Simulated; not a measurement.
The system is C.

```
C
1.0
     2.12732   -1.22828    0.00000
     2.12732    1.22828    0.00000
    -1.37907    0.00000    3.50283
C
2
Cartesian
  -0.6699 0.0000 3.5025
  3.5455 0.0000 0.0003
```

This is a stacking variant of graphite.

```yaml
Program: an electronic-structure code
Task: relaxation of cell and atoms
Functional: RPBE
Potentials_or_basis: built-in PAW
Cutoff: "420 eV (not typed: the program's choice for these potentials)"
k_mesh: 13 × 13 × 8
Occupations: fermi-dirac, width 0.05 eV
Spin: no spin polarisation
```

At the start: volume 9.15 Å³/atom.

Question: Where does the relaxation end?

Answer: It ends after 28 steps and the volume is 12.85 Å³/atom (+40.3 %); space group R-3m (No. 166, to 0.05 Å).

Step by step:
| step | energy change (eV) | largest force (eV/Å) | volume (Å³) |
| --- | --- | --- | --- |
| 1 | 0.0000 | 0.0047 | 18.31 |
| 2 | -0.0217 | 0.0015 | 19.40 |
| 3 | -0.0263 | 0.0011 | 20.41 |
| 4 | -0.0261 | 0.0004 | 20.50 |
| 5 | -0.0261 | 0.0002 | 20.50 |
| 6 | -0.0419 | 0.0009 | 20.50 |
| 7 | -0.0458 | 0.0002 | 21.18 |
| 8 | -0.0456 | 0.0002 | 22.10 |
| 9 | -0.0452 | 0.0001 | 22.18 |
| 10 | -0.0544 | 0.0009 | 22.18 |
| 11 | -0.0548 | 0.0024 | 22.91 |
| 12 | -0.0537 | 0.0020 | 23.36 |
| 13 | -0.0538 | 0.0006 | 23.33 |
| 14 | -0.0586 | 0.0006 | 23.33 |
| 15 | -0.0581 | 0.0002 | 23.89 |
| 16 | -0.0575 | 0.0001 | 24.12 |
| 17 | -0.0573 | 0.0000 | 24.18 |
| 18 | -0.0603 | 0.0002 | 24.18 |
| 19 | -0.0595 | 0.0003 | 24.65 |
| 20 | -0.0591 | 0.0001 | 24.81 |
| 21 | -0.0611 | 0.0002 | 24.81 |
| 22 | -0.0603 | 0.0004 | 25.17 |
| 23 | -0.0601 | 0.0002 | 25.25 |
| 24 | -0.0614 | 0.0002 | 25.25 |
| 25 | -0.0608 | 0.0007 | 25.50 |
| 26 | -0.0615 | 0.0007 | 25.50 |
| 27 | -0.0610 | 0.0005 | 25.69 |
| 28 | -0.0615 | 0.0006 | 25.69 |

Final structure:
```
C
1.0
     2.14515   -1.23850   -0.00196
     2.14515    1.23850   -0.00196
    -1.39386    0.00000    4.83639
C
2
Direct
  0.16667 0.16667 0.00000
  0.83333 0.83333 0.00000
```

Caveat: the volume moved by over 15 %; the plane-wave basis is chosen anew once the cell has moved, so the energies of steps on either side of that aren't comparable; the pressure holds a Pulay correction of +0.3 GPa for the finite cutoff; this functional lacks dispersion, which binds the layers, so the pressure and a relaxed spacing across them are unreliable, and here the layers came unbound; the PAW data sets come from PBE, with cores solved anew for the run's functional, which leaves a small shift of forces and pressure.

The RPBE cell relaxation behind this (2 atoms in its input) needed 44 s on 2 threads of Intel Xeon Platinum 8488C (Sapphire Rapids), with a peak memory of 0.44 GiB. The command was `dft run input.yaml --threads 2 --pin off --max-ram 5632MiB --backend cpu --events-out ev --progress --plain --runs-dir out`. The host was shared with other jobs. The program was a development build.
